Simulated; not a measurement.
## Convergence of SnAu$_{5}$ with the smearing width on a coarse mesh

Method: DFT r2SCAN, scalar-relativistic, plane waves, PAW.

```xyz
6
Lattice="2.5460 1.4699 4.7777 -2.5460 1.4699 4.7777 0.0000 -2.9399 4.7777" Properties=species:S:1:pos:R:3 pbc="T T T"
Sn    0.0000    0.0000    0.0000
Au    0.0000    0.0000    9.5931
Au    0.0000    0.0000    4.7399
Au    0.8309   -1.4391    7.1665
Au    0.8309    1.4391    7.1665
Au   -1.6618    0.0000    7.1665
```

```json
{"plane-wave cutoff": "500 eV", "Γ-centred k-mesh": "6×6×6", "spin treatment": "unpolarised"}
```

The atoms are held and the smearing width on a coarse mesh is swept. Energies are extrapolated to zero smearing and count from the reference run, 12×12×12 Γ-centred mesh, Gaussian smearing 0.1 eV. The cell isn't necessarily relaxed at this level. Spin–orbit coupling is left out. Pressure is positive in compression.

```csv
"rule, width (eV)",ΔE (meV/atom),"ΔF, free energy (meV/atom)",P (GPa),largest change of a force component (eV/Å)
Gaussian 0.01,8.16,8.85,4.32,0.021
Gaussian 0.05,8.13,8.40,4.30,0.023
Gaussian 0.1,7.93,7.28,4.29,0.024
Gaussian 0.2,?,?,?,?
Gaussian 0.4,5.34,-7.65,4.28,0.014
```

Q: Fill in the withheld rows.

A: The withheld rows:

```json
{"rule, width (eV)": "Gaussian 0.2", "ΔE (meV/atom)": "7.38", "ΔF, free energy (meV/atom)": "3.71", "P (GPa)": "4.28", "largest change of a force component (eV/Å)": "0.024"}
```

Cost: 5 runs of about 1.8 core-minutes in all, on Intel Xeon Platinum 8488C (Sapphire Rapids) (shared hosts).